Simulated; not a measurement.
**How far is PAW off for MgSe?**

```
CELL_PARAMETERS angstrom
4.22147 0.00000 0.00000
-2.11073 3.65590 0.00000
0.00000 0.00000 6.61222
ATOMIC_POSITIONS crystal
Mg 0.66667 0.33333 0.49831
Mg 0.33333 0.66667 0.99831
Se 0.66667 0.33333 0.87669
Se 0.33333 0.66667 0.37669
```

Atoms are numbered in the order listed.

The conventional cell has a = 4.221 Å, b = 4.221 Å, c = 6.612 Å, α = 90.00°, β = 90.00°, γ = 120.00°. Mg (atom 1) is surrounded by 4 Se at 2.50 to 2.57 Å. Around Se (atom 3) lie 4 Mg at 2.50 to 2.57 Å.

The cell is the one relaxed in the Materials Project (mp-1018040), not relaxed further here; entries there can be hypothetical. The listed cell was then made from it by scaling, straining or moving an atom.

All numbers are computed: DFT, PBE, PAW with the program's default frozen-core files, scalar-relativistic; DFT, PBE, all-electron PAW with datasets made for the crystal, scalar-relativistic; DFT, PBE, all-electron LAPW, scalar-relativistic.

For PAW: a Γ-centred 7×7×4 k mesh, Fermi–Dirac smearing of 0.01 eV, cutoff 420 eV, no spin polarisation. The crystal-made all-electron datasets (AE datasets) take a cutoff of 160 eV at this cell. LAPW targets a basis error of 0.5 meV/atom. The runs share mesh, smearing and spin set-up. Plane-wave (PAW) pressures include the program's estimate of the Pulay term.

Stress and pressure are positive in compression.

| quantity | PAW | AE datasets | LAPW |
| --- | --- | --- | --- |
| pressure (GPa) | 2.78 | 2.78 | 2.78 |
| stress xx (GPa) | 1.80 | 1.80 | 1.80 |
| stress zz (GPa) | 4.73 | 4.73 | 4.74 |
| force on Mg1, z (eV/Å) | -0.281 | -0.281 | -0.281 |
| force on Se3, z (eV/Å) | 0.281 | 0.281 | 0.281 |
| band gap (eV) | 2.747 | 2.743 | 2.743 |
| field gradient Vzz at Mg1 (10²¹ V/m²) | -0.23 | -0.24 | – |
| field gradient Vzz at Se3 (10²¹ V/m²) | -1.54 | -1.55 | – |

Time and hardware: 3 timed runs behind this (inputs of 4 atoms) took 11 to 66 s of wall time each, on one thread of Arm Neoverse V1. Launch command: `dft run input.yaml --threads 1 --pin off --max-ram 6144MiB --backend cpu --events-out ev --progress --plain --runs-dir out`. The hosts were shared with other jobs. The program was a development build.
